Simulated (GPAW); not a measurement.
Write an ASE script for GPAW 26.7.0 that does the following.

```yaml
Task: relaxation of cell and atoms
Functional: PBEsol
Dispersion: D4
Potentials_or_basis: PAW data sets generated in the run's folder for this functional
Cutoff: 600 eV
Basis: pw
k_mesh: 8 × 8 × 8
Occupations: fermi-dirac, width 0.05 eV
Spin: no spin polarisation
Maxiter: 150
Optimizer: BFGS
Fmax: 0.02 eV/Å
Max_steps: 60
Convergence: density=1e-05 forces=0.0001
```

Crystal: AlAu.

```
Au Al
1.0
     3.22394    0.00000    0.00000
     0.00000    3.22394    0.00000
     0.00000    0.00000    3.22394
Au Al
1 1
Cartesian
  1.6120 1.6120 1.6120
  0.0000 0.0000 0.0000
```

The cell comes from a database or a generator and needn't be the stable form of this composition.

These files were run (other wordings do the same):

run.py

```python
from ase import Atoms
from ase.calculators.mixing import SumCalculator
from ase.filters import FrechetCellFilter
from ase.io import write
from ase.optimize import BFGS
from dftd4.ase import DFTD4
from gpaw import GPAW, PW, setup_paths

setup_paths.insert(0, '.')

atoms = Atoms(['Au', 'Al'],
              cell=[[3.223942, 0.0, 0.0],
                    [0.0, 3.223942, 0.0],
                    [0.0, 0.0, 3.223942]],
              scaled_positions=[[0.5, 0.5, 0.5],
                                [0.0, 0.0, 0.0]],
              pbc=True)

calc = GPAW(mode=PW(600),
            xc='PBEsol',
            kpts={'size': (8, 8, 8), 'gamma': True},
            occupations={'name': 'fermi-dirac', 'width': 0.05},
            nbands=17,
            convergence={'density': 1e-05, 'forces': 0.0001},
            maxiter=150,
            txt='gpaw.txt')
atoms.calc = SumCalculator([calc, DFTD4(method='pbesol')])
opt = BFGS(FrechetCellFilter(atoms), trajectory='relax.traj', logfile='-')
done = opt.run(fmax=0.02, steps=60)
calc.write('gs.gpw')
write('result.traj', atoms)
print('Converged:', done)
print('Cell:', atoms.cell.cellpar().round(4))
print('Volume:', round(atoms.get_volume(), 4))
print(atoms.get_scaled_positions().round(5))
```

Potentials or basis: PAW data sets generated in the run's folder for this functional, pw.

Run with:

```sh
$ gpaw-setup -f PBEsol Al Au
$ OMP_NUM_THREADS=1 python run.py
```

It gave:

```yaml
Relaxed_volume: 15.78 Å³/atom
Relaxed_cell: a = 3.160 Å, b = 3.160 Å, c = 3.160 Å, α = 90.00°, β = 90.00°, γ = 90.00°
Space_group_after_relaxing_to_0.05_Å: Pm-3m (No. 221)
Energy_gained_by_relaxing: 22.7 meV/atom
Ionic_steps: 4
Pressure_after_relaxing: -0.1 GPa
Band_gap_on_the_k_mesh: none (metal or under the smearing width)
Dispersion_energy_per_atom: -0.303 eV
```

Caveat: with this Au data set, volumes or pressures lay over 1.5 % or 2 GPa off other programs in two to four cells of ten; the real-space grid changes only in steps as the cell moves; pairwise dispersion overbinds metals, which lowers pressure and volume.

Run time: 51 s on 1 thread of Arm Neoverse V1, with other jobs on the host, peak memory 0.19 GiB.
